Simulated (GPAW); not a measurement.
Crystal: MgAl2C2.

```xyz
5
Lattice="3.3770 0.0000 0.0000 -1.6885 2.9246 0.0000 0.0000 0.0000 5.8170" Properties=species:S:1:pos:R:3 pbc="T T T"
Al    1.6885    0.9749    3.6222
Al    0.0000    1.9497    2.1948
Mg    0.0000    0.0000    0.0000
C     1.6885    0.9749    1.5438
C     0.0000    1.9497    4.2732
```

```yaml
Program: GPAW 26.7.0
Task: relaxation of cell and atoms
Functional: PBEsol
Dispersion: D3(BJ)
Potentials_or_basis: PAW data sets generated in the run's folder for this functional
Cutoff: 800 eV
Basis: pw
k_mesh: 7 × 7 × 4
Occupations: fermi-dirac, width 0.05 eV
Spin: no spin polarisation
```

At the start: pressure -2.6 GPa; volume 11.49 Å³/atom.

Question: Where does the relaxation end?

Answer: Over 15 steps the energy falls by 102.9 meV/atom and the volume is 11.10 Å³/atom (-3.4 %); space group P-3m1 (No. 164, to 0.05 Å).

The path:
| step | energy change (eV) | largest force (eV/Å) | pressure (GPa) | volume (Å³) |
| --- | --- | --- | --- | --- |
| 1 | 0.0000 | 3.0786 | -2.61 | 57.45 |
| 2 | -0.2455 | 2.1467 | -3.20 | 57.36 |
| 3 | -0.4941 | 0.1803 | -2.78 | 56.99 |
| 4 | -0.4984 | 0.1914 | -2.51 | 56.86 |
| 5 | -0.5034 | 0.1753 | -1.99 | 56.59 |
| 6 | -0.5089 | 0.1772 | -1.17 | 56.16 |
| 7 | -0.5119 | 0.1242 | -0.53 | 55.81 |
| 8 | -0.5128 | 0.0640 | -0.31 | 55.70 |
| 9 | -0.5132 | 0.0655 | -0.22 | 55.66 |
| 10 | -0.5136 | 0.0440 | -0.07 | 55.61 |
| 11 | -0.5139 | 0.0445 | 0.14 | 55.55 |
| 12 | -0.5141 | 0.0222 | 0.27 | 55.51 |
| 13 | -0.5142 | 0.0246 | 0.28 | 55.49 |
| 14 | -0.5143 | 0.0229 | 0.23 | 55.50 |
| 15 | -0.5144 | 0.0193 | 0.12 | 55.52 |

Final structure:
```yaml
crystal:
  lattice:
    - [3.35347, 0.00000, 0.00000]
    - [-1.67674, 2.90419, 0.00000]
    - [0.00000, 0.00000, 5.70090]
  atoms:
    - { symbol: Al, position: [0.66667, 0.33333, 0.65088] }
    - { symbol: Al, position: [0.33333, 0.66667, 0.34912] }
    - { symbol: Mg, position: [0.00000, 0.00000, 0.00000] }
    - { symbol: C, position: [0.66667, 0.33333, 0.26701] }
    - { symbol: C, position: [0.33333, 0.66667, 0.73299] }
```

Caveat: the real-space grid changes only in steps as the cell moves.

The PBEsol+D3(BJ) cell relaxation behind this (5 atoms in its input) took 7.4 min (wall time) on one thread of Arm Neoverse V2. The host was shared with other jobs, which can slow a run.
